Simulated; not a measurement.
**TlCl: convergence with smearing width**

Crystal: TlCl.

```
Tl Cl
1.0
     3.83400    0.00000    0.00000
     0.00000    3.83400    0.00000
     0.00000    0.00000    3.83400
Tl Cl
1 1
Direct
  0.00000 0.00000 0.00000
  0.50000 0.50000 0.50000
```

```yaml
Program: an electronic-structure code
Task: convergence study
Functional: r2SCAN
Potentials_or_basis: JTH PAW
Cutoff: "1800 eV (not typed: the program's choice for these potentials)"
k_mesh: 6 × 6 × 6
Occupations: gaussian, width 0.3 eV
Spin: no spin polarisation
```

These are the settings of the first run; the series varies smearing width, with any setting tied to it.

Hardware: 2 threads of Intel(R) Xeon(R) Processor @ 2.50GHz (Skylake/Cascade Lake) (shared host).

```
smearing width  energy less the tightest run, at zero smearing (meV/atom)  SCF cycles  CPU time (s)  peak memory (GiB)
        0.3 eV                                                       0.00           7            29                1.1
        0.2 eV                                                       0.00           7            30                1.1
       0.15 eV                                                       0.00           7            31                1.1
        0.1 eV                                                       0.00           7            32                1.1
       0.05 eV                                                       0.00           7            31                1.1
      0.025 eV                                                       0.00           7            33                1.1
       0.01 eV                                                       0.00           7            32                1.1
      0.005 eV                                                       0.00           7            33                1.1
```

Against the tightest run, the energy stays within 1 meV/atom from 0.3 eV on. The tightest run that finished is the yardstick and may itself not be fully converged.
